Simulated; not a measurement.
ZrO₂, one structure, two calculations

Cell: a Materials Project structure (computed, not necessarily an observed phase), taken as it stands.

```xyz
24
Lattice="5.2188 0.0000 0.0000 0.0000 5.3104 0.0000 0.0000 0.0000 10.2164" Properties=species:S:1:pos:R:3 pbc="T T T"
Zr    2.8231    4.4670    1.4114
Zr    5.0052    1.8118    1.4114
Zr    2.3958    1.8118    3.6968
Zr    0.2136    4.4670    3.6968
Zr    5.0052    0.8434    6.5196
Zr    2.8231    3.4986    6.5196
Zr    2.3958    0.8434    8.8049
Zr    0.2136    3.4986    8.8049
O     4.3558    3.5573    0.3454
O     3.4724    0.9021    0.3454
O     1.2990    0.4626    2.2943
O     1.3104    3.1178    2.2943
O     3.9085    0.4626    2.8138
O     3.9198    3.1178    2.8138
O     0.8630    0.9021    4.7628
O     1.7464    3.5573    4.7628
O     3.4724    1.7531    5.4535
O     4.3558    4.4083    5.4535
O     1.2990    2.1926    7.4025
O     1.3104    4.8478    7.4025
O     3.9085    2.1926    7.9220
O     3.9198    4.8478    7.9220
O     0.8630    1.7531    9.8710
O     1.7464    4.4083    9.8710
```

Sites (sets of like atoms) are named by element and the number of their first atom in this list.

First run. Level of theory: DFT, PBE, plane waves and PAW, scalar-relativistic, 420 eV cutoff, Γ-centred 5×5×3 k-points, Fermi–Dirac smearing 0.02 eV.

| site | atom | V_zz (10²¹ V/m²) | η |
| --- | --- | --- | --- |
| Zr | 1 | 5.38 | 0.37 |
| O9 | 9 | 1.17 | 0.93 |
| O11 | 11 | 1.47 | 0.18 |

Second run. The same atoms and settings, except that the functional is r2SCAN and the cutoff is 500 eV.

(1) Given the first result, estimate the second.

Answers

(1) 

```
site  atom   V_zz     η  change of V_zz
  Zr     1   5.42  0.35           +0.04
  O9     9  -1.14  0.99               –
 O11    11   1.55  0.22           +0.08
```

The largest change of V_zz along a kept axis is on O11, from 1.47 to 1.55. In per cent, |V_zz| changes by +1 on Zr, +6 on O (all sites that start above 0.5, bar those whose gradient vanishes or changes sign or whose main axis turns by over 40°). On O9 the largest principal value lies along another axis in the second run, so the two V_zz can't be compared directly.

Without spin–orbit coupling (the program notes it for Zr) the gradients can shift by some per cent, and by up to a factor of two, as the program warns.

Of two timed runs behind this (inputs of 24 atoms), the shorter took 21 s of wall time and the longer 43 s, on one thread of AMD EPYC 9R45 (Zen 5). Launch command: `dft run input.yaml --threads 1 --pin off --max-ram 2560MiB --backend cpu --events-out ev --progress --plain --runs-dir out`. The hosts were shared, so the times are rough. The program was a development build.
